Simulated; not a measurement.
# What strain does to CsCdF3 (Pm-3m)

A 5-atom cell of CsCdF3 (Pm-3m) from a materials database, relaxed with r2SCAN. Space group Pm-3m (No. 221), cubic; a = 4.476 Å in the conventional setting, 17.94 Å³ an atom. Cs is surrounded by 12 F at 3.17 Å; Cd is surrounded by 6 F at 2.24 Å; F is surrounded by 2 Cd at 2.24 Å and 4 Cs at 3.17 Å.

The axes x, y and z are those of this cell:
```yaml
crystal:
  lattice:
    - [4.47636, 0.00000, 0.00000]
    - [0.00000, 4.47636, 0.00000]
    - [0.00000, 0.00000, 4.47636]
  atoms:
    - { symbol: Cs, position: [0.00000, 0.00000, 0.00000] }
    - { symbol: Cd, position: [0.50000, 0.50000, 0.50000] }
    - { symbol: F, position: [0.00000, 0.50000, 0.50000] }
    - { symbol: F, position: [0.50000, 0.00000, 0.50000] }
    - { symbol: F, position: [0.50000, 0.50000, 0.00000] }
```

Unstrained: PBE gives an indirect gap of 3.389 eV, from R to Γ; the least direct gap is 4.525 eV at Γ. With r2SCAN the valence top lies at R and the conduction bottom at Γ, 4.148 eV higher; the smallest vertical gap, at Γ, is 5.359 eV. With HSE06 the valence top lies at R and the conduction bottom at Γ, 5.415 eV higher; the smallest vertical gap, at Γ, is 6.706 eV. Meshes: PBE 6×6×6, r2SCAN 6×6×6, HSE06 4×4×4. Strains are changes of length per length. After each strain the atoms were relaxed again with r2SCAN in this cell and within any symmetry left, so distortions that break it or need a larger cell weren't tested; points keep the names that they have in the unstrained zone. No spin polarisation and no zero-point or thermal motion.

Changes of the least gap in eV (an overlap counts as a negative gap):
```tsv
strain	volume change (%)	space group	PBE	r2SCAN	HSE06	energy rise, r2SCAN (meV/atom)
uniaxial +1.55 % along y	+1.6	P4/mmm	-0.065	-0.071	-0.074	1.5
biaxial +5.64 % in x and y, z held	+11.6	P4/mmm	-0.310	-0.340	-0.360	45.0
isotropic +2.12 % on every length	+6.5	Pm-3m	-0.135	-0.148	-0.159	13.6
```

Uniaxial +1.55 % along y, other directions held. HSE06: the gap goes from 5.415 to 5.341 eV (-0.074 eV). Stress change with r2SCAN, compression positive: xx -0.59, yy -1.64, zz -0.59 GPa.

Biaxial +5.64 % in x and y, z held. HSE06: the gap goes from 5.415 to 5.055 eV (-0.360 eV). Stress change with r2SCAN, compression positive: xx -6.08, yy -6.08, zz -3.53 GPa.

Isotropic +2.12 % on every length. HSE06: the gap goes from 5.415 to 5.256 eV (-0.159 eV). Stress change with r2SCAN, compression positive: xx -3.51, yy -3.51, zz -3.51 GPa. For HSE06, dE_g/d ln V = -2.5 eV over this step.

Spin-orbit coupling is left out.

The meshes of the hybrids are coarse, so their gaps aren't converged to the digits shown.

Wall time of the runs with 5 atoms in the input: PBE single point (4 runs), 0.96 to 1.9 s each; r2SCAN single point (4 runs), 2.5 to 4.7 s each; HSE06 single point (4 runs), 26 to 34 s each. They ran on 4 threads of Arm Neoverse V2. Launch command: `dft run input.yaml --threads 4 --pin off --max-ram 4608MiB --backend cpu --events-out ev --progress --plain --runs-dir out`. Each time covers all that its run computed. The hosts were shared, so the times are rough. The program was a development build.
